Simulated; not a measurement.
# Ca3BiN: a trial structure relaxed, part 2 of 2

Where does Ca3BiN go from the start given, structure reported for this formula (Pm-3m, No. 221)?

DFT PBEsol, scalar-relativistic, plane waves, PAW. Earlier steps stand in the parts before.

**4. Changing settings: starting moments, occupations.method tetrahedron_uncorrected, f_tol 0.02, max_displacement 0.05, spin_polarized true, width left out**

File input.yaml:

```yaml
crystal:
  lattice:
    - [4.8884, 0.0, 0.0]
    - [0.0, 4.8884, 0.0]
    - [0.0, 0.0, 4.8884]
  atoms:
    - { symbol: Ca, position: [0.0, 0.5, 0.5], spin: 2.0 }
    - { symbol: Ca, position: [0.5, 0.0, 0.5], spin: 1.0 }
    - { symbol: Ca, position: [0.5, 0.5, 0.0], spin: 2.0 }
    - { symbol: Bi, position: [0.0, 0.0, 0.0], spin: 3.0 }
    - { symbol: "N", position: [0.5, 0.5, 0.5], spin: 1.0 }
basis:
  ecutwfc: 420
kpoints:
  mp_grid: { grid: [8, 8, 8] }
hamiltonian:
  xc: pbesol
scf:
  occupations: { method: tetrahedron_uncorrected }
output:
  forces: true
  eigenvalues: true
  stress: true
relax:
  adjacent_minimum: "off"
  f_tol: 0.02
  max_steps: 80
  cell: { stress_tol: 0.05 }
  max_displacement: 0.05
magnetization:
  spin_polarized: true
```

On the command line:

```bash
$ dft run input.yaml --threads 1 --pin off --max-ram 2560MiB --backend cpu --events-out ev --progress --plain --runs-dir out
```

The log of the run (excerpt; [...] marks lines left out):

```text
Warning: relax: with tetrahedron occupations the Hellmann–Feynman forces and the energy need not agree along the walk (scf.occupations.method in the input reference, under Limitations); prefer a smearing scheme for the relaxation and re-run the relaxed geometry with tetrahedron [...]
Warning: RAYON_NUM_THREADS=1 ignored (pool sized by the plan → 1); use --threads N
[...]
Pseudopotentials: kind: paw
Pseudopotential: Ca, paw, valence charge 10, recommended cutoff 420 eV (normal), Ca.paw
Pseudopotential: Bi, paw, valence charge 15, recommended cutoff 420 eV (normal), Bi.paw
Pseudopotential: N, paw, valence charge 5, recommended cutoff 420 eV (normal), N.paw
Functional definition: PBEsol
[...]
Crystal: 5 atoms, lattice volume = 116.815 Å³
Basis set: ecut = 420 eV, 2301 PW (Γ), exchange–correlation on 72×72×72 points (8 copies of the dense FFT grid, shifted against one another)
Bands: 36, of which v1, the nominal top of the filled ones, is band 25 counted from 1 (24 counted from 0)
Symmetry: 16 space group operations
Space group: P4/mmm (ITA 123), of the structure as read, at distance tolerance 4.9e-5 Å
[...]
WARN: the starting moments were not kept: the SCF closed with an absolute magnetisation of 3.3e-6 μB, where they sum to 9 μB in size (5 sites). That is at most 0.1 of that sum. Measured as dr2_m measures the in/out step, that magnetisation stands 2.4e-12 eV from none, at or under the [...]
E sigma→0 (E₀):  -18007.226833 eV
Fermi energy:    9.353948 eV
[...]
--- Forces (eV/Å), atoms counted from 1 ---
  atom   1  Ca     0.00000000     0.00000000    -0.00000000
  atom   2  Ca     0.00000000     0.00000000     0.00000000
  atom   3  Ca    -0.00000000    -0.00000000     0.00000000
  atom   4  Bi    -0.00000000    -0.00000000    -0.00000000
  atom   5  N      0.00000000     0.00000000     0.00000000
[...]
--- Stress (GPa, compression-positive) ---
       -0.049986       0.000000       0.000000
       -0.000000      -0.049985      -0.000000
        0.000000       0.000000      -0.049986
  P = ⅓ Tr σ = -0.0500 GPa (-0.500 kbar)
--- Band table (eV; the first three rows and the last of 150) ---
[...]
--- Relaxed structure (3 steps of the walk, 3 accepted, 1 SCFs on fresh bases) ---
  F+E_penalty+E_count = -18007.22683311 eV   max|allowed force component| = 1.219e-29 eV/Å   (the final SCF, on the basis selected at the relaxed cell)
  cell:  # Å, volume = 113.7721 Å³
    - [4.845573748575454, 0.0, -7.703719777548943e-34]
    - [0.0, 4.84557373149662, 0.0]
    - [-7.703719777548943e-34, 0.0, 4.845573748575454]
  atoms:
    - { symbol: Ca, position: [-7.387131849660957e-37, 0.5, 0.5] }
    - { symbol: Ca, position: [0.5, 0.0, 0.5] }
    - { symbol: Ca, position: [0.5, 0.5, 1.538990205078064e-38] }
    - { symbol: Bi, position: [4.9247428249331955e-37, 0.0, 1.53898286663584e-38] }
    - { symbol: N, position: [0.5, 0.5, 0.5] }
```

Wall time 3.4 min (1 thread of Intel Xeon at 2.70GHz, shared host); peak memory 0.72 GiB.

| run | ending | energy change | pressure (GPa) | gap (eV) | force (eV/Å) | cycles | time |
| --- | --- | --- | --- | --- | --- | --- | --- |
| step 3 | converged | 0 | 0.0 | 0.31 | 0.00 | - | 59 s |
| variant | converged | 0.0 meV/atom (σ→0) | 0.0 | 0.32 | 0.00 | 37 | 3.4 min |

Changing the spin polarisation, smearing, convergence setting and walk settings moves the energy by 0.0 meV/atom (σ→0 values), and the final volume goes from 113.68 to 113.77 Å³.

**5. Results**

What follows sums up all 2 parts. Changes of volume or cell count from the first structure of part 1.

Formation energies count from the elements, computed with the same settings in runs not shown here.

```
                          quantity                                                                      value
                              cell  a = 4.844 Å, b = 4.844 Å, c = 4.844 Å, α = 90.00°, β = 90.00°, γ = 90.00°
                       space group                                                            Pm-3m (No. 221)
                            volume                                                              22.74 Å³/atom
                   gap on the mesh                                                                    0.31 eV
formation energy from the elements                                                             -1.111 eV/atom
```

What this shows: The space group stayed Pm-3m, and from the first guess the volume went from 23.36 to 22.74 Å³/atom. With -1.11 eV/atom it lies under the elements, which doesn't yet make it stable against other compounds of them. These runs have no spin-orbit coupling; with Bi it would split and shift bands.

These are semilocal Kohn-Sham gaps, which aren't the measured quantity. Such gaps usually fall short of the measured ones; spin-orbit coupling, left out here, narrows gaps with Bi, so the two errors partly cancel.
